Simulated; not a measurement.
What moves the field gradients of BaC2N2O2?

Cell of run 1: a refined structure from the COD, taken as it stands.

Space group P-1 (No. 2); a = 7.0743, b = 7.0882, c = 9.0679 Å, α = 82.15°, β = 75.30°, γ = 60.69°.

| site | Wyckoff | site symmetry | x | y | z |
| --- | --- | --- | --- | --- | --- |
| Ba1 | 2i | 1 | 0.3756 | 0.8169 | 0.3835 |
| Ba3 | 2i | 1 | 0.2727 | 0.7668 | 0.8804 |
| C5 | 2i | 1 | 0.9535 | 0.3244 | 0.7228 |
| C7 | 2i | 1 | 0.0985 | 0.5604 | 0.6553 |
| C9 | 2i | 1 | 0.7348 | 0.6794 | 0.6570 |
| C11 | 2i | 1 | 0.7191 | 0.7588 | 0.0112 |
| N13 | 2i | 1 | 0.1327 | 0.3588 | 0.6984 |
| N15 | 2i | 1 | 0.9043 | 0.7249 | 0.6315 |
| N17 | 2i | 1 | 0.7493 | 0.4847 | 0.7049 |
| N19 | 2i | 1 | 0.8374 | 0.8417 | 0.9755 |
| O21 | 2i | 1 | 0.5437 | 0.8345 | 0.6404 |
| O23 | 2i | 1 | 0.2662 | 0.5966 | 0.6354 |
| O25 | 2i | 1 | 0.9692 | 0.1396 | 0.7666 |
| O27 | 2i | 1 | 0.5984 | 0.6829 | 0.0474 |

One atom of each set is listed.

Relaxed positions (PBE, cell held):

Ba1 (0.3804, 0.8088, 0.3738)
Ba3 (0.2623, 0.7834, 0.8791)
C5 (0.9457, 0.3433, 0.7318)
C7 (0.0942, 0.5747, 0.6512)
C9 (0.7283, 0.6939, 0.6546)
C11 (0.7103, 0.7564, 0.0103)
N13 (0.1257, 0.3754, 0.7039)
N15 (0.9020, 0.7362, 0.6198)
N17 (0.7413, 0.5021, 0.7119)
N19 (0.8125, 0.8526, 0.9650)
O21 (0.5357, 0.8494, 0.6379)
O23 (0.2627, 0.6114, 0.6296)
O25 (0.9593, 0.1585, 0.7801)
O27 (0.5993, 0.6619, 0.0556)

All runs are DFT with the program (plane waves and PAW, scalar-relativistic unless spin–orbit coupling is named, Γ-centred meshes, Fermi–Dirac smearing where given) in this cell.

Run 1: PBE, atoms as given; 420 eV, 4×4×3 k-points, smearing 0.02 eV.
Run 2: PBE, atoms relaxed; 420 eV, 4×4×3 k-points, smearing 0.02 eV.
Run 3: r2SCAN, at the relaxed atoms; 500 eV, 4×4×3 k-points, smearing 0.02 eV.

**Question.** What does each run give, and what moves the gradients most?

**Answer.** 

```
run   Ba1 V_zz (η)  Ba3 V_zz (η)   O21 V_zz (η)  O27 V_zz (η)
  1   12.43 (0.85)   3.75 (0.96)  -11.36 (0.97)   8.94 (0.06)
  2  -10.29 (0.74)   3.68 (0.62)  -11.65 (0.96)  11.51 (0.03)
  3  -10.63 (0.74)   3.70 (0.65)  -12.23 (0.96)  12.10 (0.03)
```

V_zz in 10²¹ V/m²; 4 of the 14 sets of like atoms are followed. Against run 1, the gradient tensors on these sites move by at most 4.56 in run 2 (Ba3), 4.62 in run 3 (Ba3). Taken one at a time, the positions of the atoms (as given or relaxed) move the tensors on these sites by up to 4.56 (largest principal value of the change, on Ba3), the functional (r2SCAN with its higher cutoff) by 0.60 (O27). On some sites the largest principal value moves to another axis from run to run, and the sign of V_zz can flip with it.

Without spin–orbit coupling (the program notes it for Ba) the gradients can shift by some per cent, and by up to a factor of two, as the program warns. The database positions were far from equilibrium, so the relaxed structure may not be the compound's real one. In runs 1, 3 the atoms aren't at the calculated equilibrium (largest force 5.1, 0.80 eV/Å). Run 1: The database positions are far from the calculated equilibrium, so these values describe the entry as written and may be far from the real compound's.

Time and hardware: 3 timed runs behind this (inputs of 28 atoms) took 65 s to 4.8 min of wall time each, on one thread of Intel Xeon 6975P-C (Granite Rapids). Launch command: `dft run input.yaml --threads 1 --pin off --max-ram 3072MiB --backend cpu --events-out ev --progress --plain --runs-dir out`. The hosts were shared, so the times are rough. The program was a development build.
